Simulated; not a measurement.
**How much do the gradients of BeH8N2O10 depend on the method?**

Cell: an entry of the Crystallography Open Database (COD), ions relaxed with PBE at fixed cell.

Space group I-42d (No. 122); a = 11.6360, c = 6.2520 Å.

```
site  Wyckoff  site symmetry       x       y       z
  Be       4b           -4..  0.0000  0.0000  0.5000
  H3      16e              1  0.0143  0.1387  0.2399
 H11      16e              1  0.3540  0.1141  0.1010
   N       8d            .2.  0.1894  0.2500  0.1250
 O23      16e              1  0.3900  0.0364  0.1057
 O31       8d            .2.  0.2997  0.2500  0.1250
 O35      16e              1  0.1374  0.1571  0.0945
```

One atom of each set is listed; the run and its k-mesh use a cell of 42 atoms with edges of 8.80, 8.80, 8.80 Å.

First run. All values are calculated (DFT, PBE, plane waves and PAW, scalar-relativistic, 420 eV cutoff, Γ-centred 4×4×4 k-points, Fermi–Dirac smearing 0.02 eV), not measured.

```
site  V_zz (10²¹ V/m²)     η
  H3              3.11  0.15
 H11              2.96  0.16
   N             -1.14  0.34
 O23            -14.57  0.55
 O31              21.3  0.52
 O35              20.7  0.84
```

Second run. The same atoms and settings, except that the functional is r2SCAN and the cutoff is 500 eV.

(1) What does the second run give?

## Answers

(1) 

| site | V_zz | η | change of V_zz |
| --- | --- | --- | --- |
| H3 | 3.01 | 0.15 | -0.10 |
| H11 | 2.86 | 0.17 | -0.10 |
| N | -0.42 | 0.94 | +0.72 |
| O23 | -14.79 | 0.57 | -0.22 |
| O31 | 22.3 | 0.54 | +0.90 |
| O35 | 21.5 | 0.85 | +0.81 |

The largest change of V_zz is on O31, from 21.3 to 22.3. In per cent, |V_zz| changes by -3 on H, -63 on N, +1 to +4 on O (all sites that start above 0.5). Where |V_zz| stays above 0.1, η moves most on N, from 0.34 to 0.94. Sites with |V_zz| of 0.02 or less aren't listed.

The lattice is static: at room temperature water may turn and average the couplings of its hydrogen. The entry's hydrogen positions were far off; the other atoms hardly move on relaxation.
For the second run: The largest force is 0.7 eV/Å, so the atoms aren't at the calculated equilibrium and relaxing them would move these values.

Timing: of two timed runs behind this (inputs of 42 atoms), the shorter took 3 min of wall time and the longer 7.9 min, on one thread of Arm Neoverse V2. Launch command: `dft run input.yaml --threads 1 --pin off --max-ram 3072MiB --backend cpu --events-out ev --progress --plain --runs-dir out`. The hosts were shared with other jobs. The program was a development build.
